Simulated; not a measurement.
TiPd₃ under strains and displacements

Level of theory: DFT PBE, scalar-relativistic, plane waves, PAW.

Plane waves to 420 eV, a k mesh through Γ of 12×12×12 on the computed 4-atom cell and Gaussian smearing (0.10 eV); no spin polarisation.

Reference cell:

```
CELL_PARAMETERS angstrom
3.82000 0.00000 0.00000
0.00000 3.82000 0.00000
0.00000 0.00000 3.82000
ATOMIC_POSITIONS crystal
Ti 0.00000 0.00000 0.00000
Pd 0.00000 0.50000 0.50000
Pd 0.50000 0.00000 0.50000
Pd 0.50000 0.50000 0.00000
```

Each variant moves atoms of this cell by the vectors given, if any (Å), and then applies a symmetric strain (tensor components, Cartesian axes). The reference cell isn't relaxed at this level. Energies are per atom at zero smearing, counted from the lowest variant. Pressure is positive in compression.

1. strain (xx yy zz yz xz xy, %) -0.75 -0.75 -0.75 0.00 0.00 0.00
2. strain (xx yy zz yz xz xy, %) -1.70 -1.70 -1.70 0.00 0.00 0.00
3. strain (xx yy zz yz xz xy, %) 1.55 1.55 1.55 0.00 0.00 0.00
4. strain (xx yy zz yz xz xy, %) -3.48 -3.48 -3.48 0.00 0.00 0.00
5. strain (xx yy zz yz xz xy, %) -3.00 -3.00 -3.00 0.00 0.00 0.00
6. strain (xx yy zz yz xz xy, %) -2.27 -2.27 -2.27 -1.00 -1.00 -1.00; moves: Ti1 (-0.027, -0.027, -0.027); Pd2 (0.012, 0.018, -0.003); Pd3 (-0.003, 0.012, 0.018); Pd4 (0.018, -0.003, 0.012)
7. strain (xx yy zz yz xz xy, %) 3.08 3.08 3.08 0.00 0.00 0.00

| variant | ΔE (meV/atom) | P (GPa) | largest force (eV/Å) | space group |
| --- | --- | --- | --- | --- |
| 1 | 100.2 | 24.18 | 0.00 | Pm-3m |
| 2 | 169.4 | 33.22 | 0.00 | Pm-3m |
| 3 | 9.9 | 6.88 | 0.00 | Pm-3m |
| 4 | 359.4 | 53.83 | 0.00 | Pm-3m |
| 5 | 298.9 | 47.66 | 0.00 | Pm-3m |
| 6 | 237.5 | 39.97 | 0.51 | R3 |
| 7 | 0.0 | -1.76 | 0.00 | Pm-3m |

Timing: 7 timed runs behind this (PBE single point; inputs of 4 atoms) needed 4.2 to 27 s of wall time each (median 6.3 s), on one thread (processor not recorded). Launch command: `dft run input.yaml --threads 1 --pin off --max-ram 1331MiB --backend cpu --events-out ev --progress --plain --runs-dir out`. The program was a development build.
